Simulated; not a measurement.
## A vibration from a frozen displacement in Al2O3

These are results of an electronic-structure code, DFT LDA, scalar-relativistic, plane waves, PAW, not measurements. Cutoff 420 eV, Γ-centred 6×6×6 k-points, Gaussian smearing of 0.05 eV. No spin polarisation. Energies are free energies at this smearing, counted from the undisturbed cell; pressure is positive in compression.

Zero of the scan (relaxed at this level; this form isn't the usual structure):

```xyz
10
Lattice="4.3300 -2.8451 0.0307 4.3300 2.8451 0.0307 -2.1052 0.0000 4.5890" Properties=species:S:1:pos:R:3 pbc="T T T"
Al    0.2062    0.5215    2.6746
Al    6.3486   -0.5215    1.9758
Al    1.2588   -0.5215    0.3801
Al    5.2960    0.5215    4.2703
O     1.7408    0.6212    1.6208
O     3.8037    2.6039    1.1779
O     5.8667    0.6212    0.7351
O     4.8140   -0.6212    3.0296
O     2.7511   -2.6039    3.4725
O     0.6881   -0.6212    3.9153
```

Atom 5 (O) is moved by x along the Cartesian unit vector (-0.511, 0.652, 0.560); the cell and all other atoms stay fixed. The cell's volume is 113.44 Å³; the moved atoms weigh 15.999 u together and the others 187.921 u.

```csv
x (Å),ΔE (meV/cell),total force on the moved atoms along the move (eV/Å),pressure (GPa)
-0.2000,495.12,4.8558,-0.2016
-0.1500,281.32,3.6919,-0.4424
-0.1000,126.40,2.4996,-0.4967
-0.0500,31.96,1.2714,-0.3594
0.0000,0.00,-0.0012,-0.0257
0.0500,32.98,-1.3278,0.5089
0.1000,133.82,-2.7169,1.2485
0.1500,305.84,-4.1760,2.1966
0.1750,419.67,-4.9335,2.7498
0.2000,552.67,-5.7104,3.3561
```

Q: What frequency belongs to this motion?

A: The force constant is k = −dF/dx = 25.993 eV/Å², from the parabola through x = -0.0500, 0 and 0.0500. In every cell the moved atoms swing against the rest, so the mass is μ = m₁m₂/(m₁ + m₂) = 14.744 u, and ν̃ = 521.5 cm⁻¹ × √(|k|/μ) = 692 cm⁻¹. The pattern needn't be a normal mode: ν̃² is then a weighted mean of the squared nonzero frequencies at the zone centre of this cell, taken without macroscopic field, so it lies between the lowest and the highest of them.

Q: How far does the harmonic law reach?

A: At x = -0.200 Å, kx²/2 = 519.85 meV against the computed 495.12 meV (-4.8 %): the well is still close to harmonic there.

Cost: 10 runs of about 4 core-minutes in all, on Oxide Virtual Turin-like Processor (Zen 5) (shared hosts).

The well is stiffer on the positive side: at 0.2000 Å the energy is 552.67 meV, against 495.12 meV for the opposite displacement. These values lie on either side of the harmonic one, so the leading anharmonicity is cubic. The geometry suggests why. Positive displacement pushes the oxygen towards two close Al neighbours and away from a third, whereas the reverse motion compresses only one of these contacts. Short-range repulsion rises faster on compression than the bonding attraction changes on stretching, so the restoring force grows more steeply where two strongly polar Al–O bonds are shortened.

The pressure fits this picture, climbing to 3.3561 GPa on the positive side but staying slightly tensile throughout the negative one. The motion therefore couples to volume already in first order, and a free cell would initially tend to expand for positive displacements and contract for negative ones. The high wavenumber reflects stiff Al–O bonds and the light oxygen, but as a harmonic value it omits the shift that the cubic term would give a real vibrational transition.
